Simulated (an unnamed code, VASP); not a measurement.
**Two plane-wave programs on YN**

File INCAR:

```
SYSTEM = YN
  ALGO = Normal
  EDIFF = 1E-7
  ENCUT = 520
  GGA = PE
  ISIF = 2
  ISMEAR = -1
  LASPH = .TRUE.
  LCHARG = .FALSE.
  LREAL = .FALSE.
  LWAVE = .FALSE.
  NBANDS = 15
  NELM = 60
  PREC = Accurate
  SIGMA = 0.05
```

Contents of KPOINTS:

```
k-points
0
G
  9 9 9
  0 0 0
```

Contents of POSCAR:

```
YN
1.0
    0.0000000000      2.6828390092      2.6828390092
    2.6828390092      0.0000000000      2.6828390092
    2.6828390092      2.6828390092      0.0000000000
Y N
1 1
Direct
    0.0000000000      0.0000000000      0.0000000000
    0.2500000000      0.2500000000      0.2500000000
```

The input input.yaml:

```yaml
crystal:
  lattice:
    - [0.0, 2.6828390092, 2.6828390092]
    - [2.6828390092, 0.0, 2.6828390092]
    - [2.6828390092, 2.6828390092, 0.0]
  atoms:
    - { symbol: "Y", position: [0.0, 0.0, 0.0] }
    - { symbol: "N", position: [0.25, 0.25, 0.25] }
hamiltonian:
  xc: pbe
  pseudopotentials: { kind: paw }
kpoints:
  mp_grid: { grid: [9, 9, 9] }
scf:
  occupations: { method: fermi_dirac, width: 0.05 }
output:
  forces: true
  stress: true
  eigenvalues: true
```

Change from the starting cell: volume scaled by 1.04.

Alike in both runs: task single point; functional PBE; k mesh 9 × 9 × 9; occupations fermi-dirac, width 0.05 eV; no spin polarisation.

|  | VASP | unnamed code |
| --- | --- | --- |
| version | VASP 6.6.1 | unnamed code |
| potentials or method | VASP PAW PBE potentials, release 64 (Y_sv, N) | unnamed-code PAW |
| plane-wave cutoff (eV) | 520 | 420 |
| valence electrons in the cell | 16 | 16 |

The unnamed code gave:

| Property | Result |
| --- | --- |
| gap on the k mesh at the Fermi level (eV) | 1.99 |
| least direct gap on the mesh (eV) | 2.30 |
| pressure (GPa) | -5.0 |

Which values does VASP return?

gap on the k mesh at the Fermi level (eV): 1.98; least direct gap on the mesh (eV): 2.30; pressure (GPa): -5.1.

Caveats: an odd mesh through Γ misses points on the zone boundary, where band edges often lie (VASP); odd divisions of the mesh miss points on the zone boundary, where band edges often lie, so the gap on the mesh can be too wide (unnamed code).

Cost of the runs:

|  | VASP | unnamed code |
| --- | --- | --- |
| wall time | not given | 2.6 s |
| run on | 1 core | 2 threads |
| processor | Intel Xeon Platinum 8488C (Sapphire Rapids) | AMD EPYC (Zen 3) |
| launch command | `mpirun -np 1 vasp_std > vasp.out` | `dft run input.yaml --threads 2 --pin off --max-ram 5120MiB --backend cpu --events-out ev --progress --plain --runs-dir out` |

Each time is that of a single run on a host shared with other jobs, which can slow it. A run may also have computed things that aren't shown. The unnamed code was a development build.
